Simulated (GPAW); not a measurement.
# BaPbO3 (P4/mmm) in GPAW: further runs

The runs below take BaPbO3 through band structure, with PBEsol.

Everything below comes from runs of GPAW 26.7.0. Logs are shortened: lines on timing, memory, paths and dates and some standing lists are left out, and cuts for length are marked. The log counts tension as positive stress, the text compression.

**1. The crystal as given**

Symmetry: P4/mmm, No. 123, tetragonal system. The conventional cell has a = 4.188 Å, b = 4.188 Å, c = 4.362 Å, α = 90.00°, β = 90.00°, γ = 90.00°. Pb (site symmetry 4/mmm) has 6 O at 2.09 to 2.18 Å as nearest neighbours. Around Ba (site symmetry 4/mmm) lie 12 O at 2.96 to 3.02 Å. Around O (site symmetry mmm) lie 2 Pb at 2.09 Å. O (site symmetry 4/mmm) has 2 Pb at 2.18 Å as nearest neighbours.

The cell comes from a database or a generator and needn't be the stable form of this composition.

**2. Band structure, PBEsol, 15.30 Å³/atom**

File run.py:

```python
from ase import Atoms
from ase.dft.bandgap import bandgap
from ase.io import write
from ase.units import GPa
from gpaw import GPAW, PW, setup_paths

setup_paths.insert(0, '.')

atoms = Atoms(['Pb', 'Ba', 'O', 'O', 'O'],
              cell=[[4.18773216, 0.0, 0.0],
                    [0.0, 4.18773216, 0.0],
                    [0.0, 0.0, 4.362221]],
              scaled_positions=[[0.0, 0.0, 0.0],
                                [0.5, 0.5, 0.5],
                                [0.5, 0.0, 0.0],
                                [0.0, 0.0, 0.5],
                                [0.0, 0.5, 0.0]],
              pbc=True)

calc = GPAW(mode=PW(800),
            xc='PBEsol',
            kpts={'size': (5, 5, 5), 'gamma': True},
            occupations={'name': 'fermi-dirac', 'width': 0.05},
            nbands=36,
            convergence={'density': 1e-05, 'energy': 1e-05},
            maxiter=150,
            txt='gpaw.txt')
atoms.calc = calc
energy = atoms.get_potential_energy()
forces = atoms.get_forces()
stress = atoms.get_stress()
calc.write('gs.gpw')
write('result.traj', atoms)
print(f'Energy: {energy:.6f} eV')
print('Forces (eV/A):')
print(forces.round(4))
print('Stress (GPa):', (stress / GPa).round(3))
print('Fermi level:', round(calc.get_fermi_level(), 4), 'eV')
print(f'Gap: {bandgap(calc)[0]:.4f} eV, direct: {bandgap(calc, direct=True)[0]:.4f} eV')

path = atoms.cell.bandpath('GXMGZRAZ,XR,MA', npoints=60, eps=1e-4)
bs_calc = calc.fixed_density(kpts=path, symmetry='off', nbands=54,
                             convergence={'bands': 'CBM+6.0', 'eigenstates': 1e-6}, txt='bands.txt')
bs = bs_calc.band_structure()
bs.write('bs.json')
print(f'Gap on the path: {bandgap(bs_calc)[0]:.4f} eV')
```

Potentials or basis: PAW data sets generated in the run's folder for this functional, pw.

Launch:

```console
> gpaw-setup -f PBEsol Ba O Pb
> OMP_NUM_THREADS=1 python run.py
```

gpaw.txt:

```text
__  _  _
 | _ |_)|_||  |
 |__||  | ||/\| - 26.7.0

Input parameters:
  mode=PW(ecut=800.0),
  convergence={'density': 1e-05, 'energy': 1e-05},
  kpts=MonkhorstPack(size=(5, 5, 5), gamma=True),
  maxiter=150,
  nbands=36,
  occupations=Occupations(name='fermi-dirac', width=0.05),
  xc=XC(name='PBEsol')

Diagonalizing LCAO Hamiltonian
Converting LCAO to pw mode
    .---------.
   /|         |
  / |         |
 *  |         |
 |  |  Ba     |
 |  .---------.
 O /         /
 |/         /
 Pb---O----*

Atoms  # Å, Bohr magnetons
|   | symbol |        x |        y |        z |    initial magnetic moments |
|---|--------|----------|----------|----------|-----------------------------|
| 0 |     Pb | 0.000000 | 0.000000 | 0.000000 | ( 0.0000,  0.0000,  0.0000) |
| 1 |     Ba | 2.093866 | 2.093866 | 2.181110 | ( 0.0000,  0.0000,  0.0000) |
| 2 |      O | 2.093866 | 0.000000 | 0.000000 | ( 0.0000,  0.0000,  0.0000) |
| 3 |      O | 0.000000 | 0.000000 | 2.181110 | ( 0.0000,  0.0000,  0.0000) |
| 4 |      O | 0.000000 | 2.093866 | 0.000000 | ( 0.0000,  0.0000,  0.0000) |

Unit cell  # Å
| periodic |        x |        y |        z |  lengths |    angles |
|----------|----------|----------|----------|----------|-----------|
|      yes | 4.187732 | 0.000000 | 0.000000 | 4.187732 | 90.000000 |
|      yes | 0.000000 | 4.187732 | 0.000000 | 4.187732 | 90.000000 |
|      yes | 0.000000 | 0.000000 | 4.362221 | 4.362221 | 90.000000 |

Number of symmetries: 16
Symmetry operations  # r_c * U_cc + t_c -> r_c
|    | kind |            matrix            |
|----|------|------------------------------|
|  0 |  E   |  1, 0, 0,  0, 1, 0,  0, 0, 1 |
|  1 |  σ   |  1, 0, 0,  0, 1, 0,  0, 0,-1 |
|  2 |  σ   |  1, 0, 0,  0,-1, 0,  0, 0, 1 |
|  3 |  C2  |  1, 0, 0,  0,-1, 0,  0, 0,-1 |
|  4 |  σ   |  0, 1, 0,  1, 0, 0,  0, 0, 1 |
|  5 |  C2  |  0, 1, 0,  1, 0, 0,  0, 0,-1 |
|  6 |  C4  |  0, 1, 0, -1, 0, 0,  0, 0, 1 |
|  7 |  S4  |  0, 1, 0, -1, 0, 0,  0, 0,-1 |
|  8 |  C4  |  0,-1, 0,  1, 0, 0,  0, 0, 1 |
|  9 |  S4  |  0,-1, 0,  1, 0, 0,  0, 0,-1 |
| 10 |  σ   |  0,-1, 0, -1, 0, 0,  0, 0, 1 |
| 11 |  C2  |  0,-1, 0, -1, 0, 0,  0, 0,-1 |
| 12 |  σ   | -1, 0, 0,  0, 1, 0,  0, 0, 1 |
| 13 |  C2  | -1, 0, 0,  0, 1, 0,  0, 0,-1 |
| 14 |  C2  | -1, 0, 0,  0,-1, 0,  0, 0, 1 |
| 15 |  i   | -1, 0, 0,  0,-1, 0,  0, 0,-1 |

BZ-sampling:
  Number of BZ points: 125
  Number of IBZ points: 18

  Monkhorst-Pack size: [5, 5, 5]
  Monkhorst-Pack shift: [0, 0, 0]

K-points  # in reciprocal-cell coordinates
|     |                                coordinates |     weight |
|-----|--------------------------------------------|------------|
|   0 | (  0.00000000,   0.00000000,   0.00000000) | 0.00800000 |
|   1 | (  0.00000000,   0.00000000,   0.20000000) | 0.01600000 |
|   2 | (  0.00000000,   0.00000000,   0.40000000) | 0.01600000 |
|   3 | (  0.20000000,   0.00000000,   0.00000000) | 0.03200000 |
|   4 | (  0.20000000,   0.00000000,   0.20000000) | 0.06400000 |
|   5 | (  0.20000000,   0.00000000,   0.40000000) | 0.06400000 |
|   6 | (  0.20000000,   0.20000000,   0.00000000) | 0.03200000 |
|   7 | (  0.20000000,   0.20000000,   0.20000000) | 0.06400000 |
|   8 | (  0.20000000,   0.20000000,   0.40000000) | 0.06400000 |
|   9 | (  0.40000000,   0.00000000,   0.00000000) | 0.03200000 |
| ... |                                            |            |
|  17 | (  0.40000000,   0.40000000,   0.40000000) | 0.06400000 |

Plane wave coefficients: 3976
Cutoff: 800.0 eV

Spin-components: 1 (collinear spins)
Bands:           36
Projectors:      27
Spin-degeneracy: 2
Datatype:        complex128

Parallelization:
  kpt:    1
  domain: 1
  band:   1

Density:
  Valence electrons: 42.0
  Components: 1
  Grid points: [28 28 30]
  Charge: 0.0  # |e|

Potential:
  Grid points: [28 28 30]

species:
  Pb:
    name:    Lead
    Z:       82.0
    valence: 14
    core:    68
    charge:  0.0  # [|e|]
    compensation charges:
      type: gauss
      rc: 0.38  # [Å]
      lmax: 2
    cutoffs:
      filter: 2.36  # [Å]
      core: 2.43  # [Å]
    projectors
    | kind |    occ | energy [eV] | rcut [Å] |
    |------|--------|-------------|----------|
    |   6s |  2.000 |     -12.024 |    1.259 |
    |   6p |  2.000 |      -3.525 |    1.275 |
    |   5d | 10.000 |     -21.194 |    1.217 |
    |    s |        |      15.187 |    1.259 |
    |    p |        |      23.686 |    1.275 |
    |    d |        |       6.017 |    1.217 |

    Using partial waves for Pb as LCAO basis

  Ba:
    name:    Barium
    Z:       56.0
    valence: 10
    core:    46
    charge:  0.0  # [|e|]
    compensation charges:
      type: gauss
      rc: 0.37  # [Å]
      lmax: 2
    cutoffs:
      filter: 2.06  # [Å]
      core: 2.33  # [Å]
    projectors
    | kind |    occ | energy [eV] | rcut [Å] |
    |------|--------|-------------|----------|
    |   5s |  2.000 |     -33.673 |    1.164 |
    |   6s |  2.000 |      -3.245 |    1.164 |
    |   5p |  6.000 |     -18.749 |    1.164 |
    |    p |        |       0.000 |    1.164 |
    |    d |        |       0.000 |    1.164 |
    |    d |        |      27.211 |    1.164 |

    Using partial waves for Ba as LCAO basis

  O:
    name:    Oxygen
    Z:       8.0
    valence: 6
    core:    2
    charge:  0.0  # [|e|]
    compensation charges:
      type: gauss
      rc: 0.21  # [Å]
      lmax: 2
    cutoffs:
      filter: 1.17  # [Å]
      core: 0.83  # [Å]
    projectors
    | kind |    occ | energy [eV] | rcut [Å] |
    |------|--------|-------------|----------|
    |   2s |  2.000 |     -23.808 |    0.688 |
    |   2p |  4.000 |      -8.972 |    0.598 |
    |    s |        |       3.404 |    0.688 |
    |    p |        |      18.239 |    0.598 |
    |    d |        |       0.000 |    0.619 |

    Using partial waves for O as LCAO basis

Reference energy: -794415.623097  # eV

eigensolver:
  PPCG
  Converge bands: occupied
  niter=2

density mixing:
  MSR1-Mixer
  Pratt-step length: 0.05
  Maximum mixing coefficient: 0.75
  Old densities: 10
  SVD Regularization: 0.005
  Good broyden scale: 1.0
  Trust region scale: 1.0
  Backstep threshold: 4.0
  History deletion threshold: 6.0
  Fourier metric: weight=20.0, sigma=0.015

occupation numbers:
  Fermi-Dirac:
    width: 0.0500  # eV

poisson solver:
  ecut: 6400.0  # eV

xc functional:
  name: PBEsol with 2 nearest neighbor stencil

convergence criteria:
- Maximum integral of absolute [dens]ity change: 1e-05 electrons / valence electron
- Maximum [total energy] change in last 3 cyles: 1e-05 eV / valence electron
- Maximum integral of absolute [eigenst]ate change: 4e-08 eV^2 / valence electron
maximum number of iterations: 150

SCF iterations
|iter     | |      energy | eigst |  dens |
|---------|-|-------------|-------|-------|
|iter:   1| |  -34.663517 | +0.46 |       |
|iter:   2| |  -33.815304 | -1.13 | -0.94 |
|iter:   3| |  -31.451355 | -1.05 | -1.01 |
|iter:   4| |  -31.367635 | -2.15 | -1.45 |
|iter:   5| |  -31.366720 | -3.31 | -1.78 |
|iter:   6| |  -31.367632 | -4.11 | -2.68 |
|iter:   7| |  -31.367101 | -4.58 | -2.91 |
|iter:   8| |  -31.367157 | -5.58 | -3.22 |
|iter:   9| |  -31.367159c| -7.00 | -4.05 |
|iter:  10| |  -31.367160c| -7.80c| -4.56 |
|iter:  11| |  -31.367160c| -8.83c| -5.22c|

Converged in 11 steps
Energy contributions relative to reference atoms: (reference = -794415.623097)

Energy contributions:
  Kinetic:          54.306043
  Coulomb:         -47.800211
  Zero:              0.267390
  External:          0.000000
  Xc:              -38.138425
  Entropy:          -0.003914
  Spinorbit:         0.000000
  ----------------------------
  Free energy:     -31.369117
  Extrapolated:    -31.367160

dipole moment: (-40.586968, -40.586968, -42.272083)  # |e|*Ang

Fermi level: 7.058
Eigenvalues  # (at kpt = [0.000, 0.000, 0.000])
| band index |      eig [eV] | occ [0-2] |
|------------|---------------|-----------|
|          0 |       -18.245 |     2.000 |
|        ... |               |           |
|         14 |         2.872 |     2.000 |
|         15 |         5.587 |     2.000 |
|         16 |         5.840 |     2.000 |
|         17 |         5.976 |     2.000 |
|         18 |         5.976 |     2.000 |
|         19 |         6.307 |     2.000 |
[... 8 lines left out ...]
|         28 |        18.802 |     0.000 |
|         29 |        19.309 |     0.000 |
|        ... |               |           |
|         35 |        24.954 |     0.000 |

No gap
No difference between direct/indirect transitions

Forces  # eV/Ang
|        x |        y |       z |
|----------|----------|---------|
| -0.00000 | -0.00000 | 0.00000 |  # Pb   0
| -0.00000 | -0.00000 | 0.00000 |  # Ba   1
|  0.00000 |  0.00000 | 0.00000 |  # O    2
|  0.00000 |  0.00000 | 0.00000 |  # O    3
|  0.00000 |  0.00000 | 0.00000 |  # O    4

Stress tensor  # eV/Ang^3
|         x |         y |        z |
|-----------|-----------|----------|
| -0.034745 |  0.000000 | 0.000000 |
|  0.000000 | -0.034745 | 0.000000 |
|  0.000000 |  0.000000 | 0.011367 |

# Writing to gs.gpw (mode='')
```

Wall time 2.7 min (1 thread of Arm Neoverse V2, shared host); peak memory 0.55 GiB.

Results:

- Free energy: -31.3691 eV
- Pressure: 3.1 GPa
- Band gap along the path: none (metal or under the smearing width)

Caveat: the density grid can change from cell to cell, which puts small steps into energies and stress; spin-orbit coupling is left out, which moves the levels of the heavy elements.

**3. Band structure, PBEsol, 15.94 Å³/atom**

Changes to run.py since step 2:

```diff
@@ -9,4 +9,4 @@
 atoms = Atoms(['Pb', 'Ba', 'O', 'O', 'O'],
-              cell=[[4.18773216, 0.0, 0.0],
-                    [0.0, 4.18773216, 0.0],
+              cell=[[4.27497658, 0.0, 0.0],
+                    [0.0, 4.27497658, 0.0],
                     [0.0, 0.0, 4.362221]],
```

Potentials or basis: PAW data sets generated in the run's folder for this functional, pw.

Launch:

```console
> gpaw-setup -f PBEsol Ba O Pb
> OMP_NUM_THREADS=1 python run.py
```

Run time: 2.7 min. Hardware: 1 thread of Arm Neoverse V2, shared host; peak memory 0.56 GiB.

The run converged. Its results:

```
Free energy             : -31.4139 eV
Pressure                : -2.1 GPa
Band gap along the path : none (metal or under the smearing width)
```

Caveat: the density grid can change from cell to cell, which puts small steps into energies and stress; spin-orbit coupling is left out, which moves the levels of the heavy elements.
